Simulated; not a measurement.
I need a relaxation of the ions of CaSe, space group F-43m. Use the program's Python interface. Level of theory: PBE, PAW, cutoff 558 eV, 3×3×3 k-points, fixed occupations.

```
Ca Se
1.0
     0.00000    3.30000    3.30000
     3.30000    0.00000    3.30000
     3.30000    3.30000    0.00000
Ca Se
1 1
Direct
  0.00000 0.00000 0.00000
  0.75000 0.75000 0.75000
```

`relax_case.py`:
```python
# -*- coding: utf-8 -*-
"""Geometry optimisation of CaSe from a disturbed start."""

import json
import warnings

import dft as az
import numpy as np
from pymatgen.core import Structure
from pymatgen.symmetry.analyzer import SpacegroupAnalyzer

K_LENGTH = 11
FILLING = "fixed"

warnings.simplefilter("ignore", az.DeckWarning)

cell = (
    az.Lattice.of((0.0, 3.3, 3.3), (3.3, 0.0, 3.3), (3.3, 3.3, 0.0))
    .atom("Ca", (0.0, 0.0, 0.0))
    .atom("Se", (0.75, 0.75, 0.75))
)

model = (
    cell.calculation()
    .functional(az.Functional.PBE)
    .pseudopotentials("paw")
    .basis(41 * az.Ry)
    .kpoints(length=K_LENGTH)
    .occupations(FILLING)
    .relax(random_displacement=True, displacement_amplitude=0.05, displacement_seed=180)
)
res = model.run(threads=1, events_out="stream.ndjson")
with open("stream.ndjson") as stream:
    events = [json.loads(line) for line in stream]
steps = [e["data"] for e in events if e["event"] == "relax_step"]
r = res.report
print("step   energy (eV)     max force (eV/A)  SCF")
for s in steps:
    print(f"{s['step']:4d} {s['lagrangian_ev']:15.5f} {s['allowed_force_max_ev_ang']:12.4f} {s['n_scf']:5d}")

first, last = steps[0], steps[-1]
symbols = [site.symbol for site in res.lattice.sites]
print(f"energy gained {first['lagrangian_ev'] - last['lagrangian_ev']:.4f} eV in {len(steps) - 1} steps")

moved = np.linalg.norm(np.array(last["positions_ang"]) - np.array(first["positions_ang"]), axis=1)
print("displacement by atom (A):", " ".join(f"{s}:{d:.3f}" for s, d in zip(symbols, moved)))

print("relaxed fractional positions")
for site in res.lattice.sites:
    print(f"  {site.symbol:2s}", " ".join(f"{v % 1:8.5f}" for v in np.round(site.position_frac, 5)))

n_atoms = len(r["lattice"]["sites"])
print("F =", round(r["free_energy_ev"], 4), "eV for", n_atoms, "atoms")
print("E(sigma -> 0) =", round(r["energy_sigma0_ev"], 4), "eV, TS =", round(r["entropy_ts_ev"], 5), "eV")
print("closed by", r["closed_by"], "after", r["n_iterations"], "iterations")

used = r["setup"]
print("cutoffs (eV):", used["ecut_ev"], used["ecutrho_ev"], " FFT grid:", used["fft_dense"])
print("cell volume {:.3f} A^3, {} symmetry operations".format(used["cell_volume_ang3"], used["n_sym_ops"]))

final = Structure(res.lattice.cell_ang, [s.symbol for s in res.lattice.sites], [s.position_frac for s in res.lattice.sites])
analyser = SpacegroupAnalyzer(final, symprec=0.01)
standard = analyser.get_conventional_standard_structure()
print(analyser.get_crystal_system(), analyser.get_space_group_symbol(), len(standard), "atoms in the conventional cell")
print("a b c (A):", [round(x, 4) for x in standard.lattice.abc], " angles:", [round(x, 2) for x in standard.lattice.angles])
print(f"mass density {float(final.density):.3f} g/cm^3")
```

Running `python relax_case.py` prints:
```text
step   energy (eV)     max force (eV/A)  SCF
   1     -7289.47038       0.1111     6
   2     -7289.47337       0.0303     4
   3     -7289.47359       0.0001     4
energy gained 0.0032 eV in 2 steps
displacement by atom (A): Ca:0.021 Se:0.021
relaxed fractional positions
  Ca  0.00197  0.99186  0.99603
  Se  0.75197  0.74186  0.74602
F = -7289.4736 eV for 2 atoms
E(sigma -> 0) = -7289.4736 eV, TS = 0.0 eV
closed by deck_thresholds after 4 iterations
cutoffs (eV): 557.833418042754 2231.333672171016  FFT grid: [36, 36, 36]
cell volume 71.874 A^3, 1 symmetry operations
cubic F-43m 8 atoms in the conventional cell
a b c (A): [6.6, 6.6, 6.6]  angles: [90.0, 90.0, 90.0]
mass density 2.750 g/cm^3
```

Total energies depend on the potentials; only differences at equal settings carry meaning. A total without «per atom» is that of the cell as typed. The k-point mesh is coarse, and energy and stress weren't tested for convergence. Energies along a relaxation are free energies. A last row that repeats the one before re-solves the same geometry more tightly. The first row is the displaced cell, and groups found at tight tolerances show what the force threshold leaves of the kick. This cell is a computed structure, which may not be the phase found in nature. Wall time of the script: 3.5 s on 1 thread of Intel(R) Xeon(R) 6975P-C (Granite Rapids), with other jobs on the host, peak memory 0.48 GiB.

(A comment or docstring line of the script was reworded after the run, the code is as it ran; lines on the test bed's own set-up are left out of the output.)
